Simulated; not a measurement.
A 3-atom cell of SnSeS (P3m1) from a materials database (r2SCAN+rVV10 geometry), in the program:

```cif
data_structure
_symmetry_space_group_name_H-M 'P 1'
_symmetry_Int_Tables_number 1
_cell_length_a 3.7436
_cell_length_b 3.7436
_cell_length_c 6.0968
_cell_angle_alpha 90.000
_cell_angle_beta 90.000
_cell_angle_gamma 120.000
_cell_volume 74.00
loop_
_atom_site_label
_atom_site_type_symbol
_atom_site_fract_x
_atom_site_fract_y
_atom_site_fract_z
_atom_site_occupancy
Sn1 Sn 0.33333 0.66667 0.00783 1
Se1 Se 0.00000 0.00000 0.74672 1
S1 S 0.66667 0.33333 0.24545 1
```

G0W0@r2SCAN with 278 empty bands, a screening cutoff of 140 eV and a 6×6×2 mesh (PAW, contour deformation) gives 1.838 eV over the mesh points, from an r2SCAN gap of 1.315 eV; it sums over 296 bands with 287 plane waves in the screening and a wave cutoff of 500 eV. No extrapolation in bands, cutoff or mesh was made for G0W0. (Simulation; spin polarisation is off.)

**Question.** Estimate the gap with empty bands 120, screening cutoff 80 eV.

**Answer.** 1.817 eV (-0.021 eV), from a Kohn-Sham gap of 1.315 eV.

**Question.** Estimate the gap with potentials of the kind norm-conserving, with them a wave cutoff of 1230 eV.

**Answer.** 1.869 eV (+0.031 eV), from a Kohn-Sham gap of 1.317 eV.

**Question.** Another run gave a Kohn-Sham gap of 1.018 eV and a G0W0 gap of 1.673 eV, summing over 296 bands with 287 plane waves in the screening and a wave cutoff of 420 eV. What was changed?

**Answer.** Starting point PBE, with them a wave cutoff of 420 eV. The Kohn-Sham gap has moved while bands and screening basis stay; the higher wave cutoff is that of a meta-GGA.

**Question.** Estimate the gap with starting point HSE06, with them a wave cutoff of 420 eV.

**Answer.** 2.029 eV (+0.191 eV), from a Kohn-Sham gap of 1.717 eV.

Spin-orbit coupling is left out, which matters wherever the heavy atoms make up the band edges.

Timing: 5 timed runs behind this (inputs of 3 atoms) took 50 s to 7.4 min of wall time each (median 4.2 min), on 2 threads of Arm Neoverse V2. Launch command: `dft run input.yaml --threads 2 --pin off --max-ram 3686MiB --backend cpu --events-out ev --progress --plain --runs-dir out`. The hosts were shared, and the program was a development build.
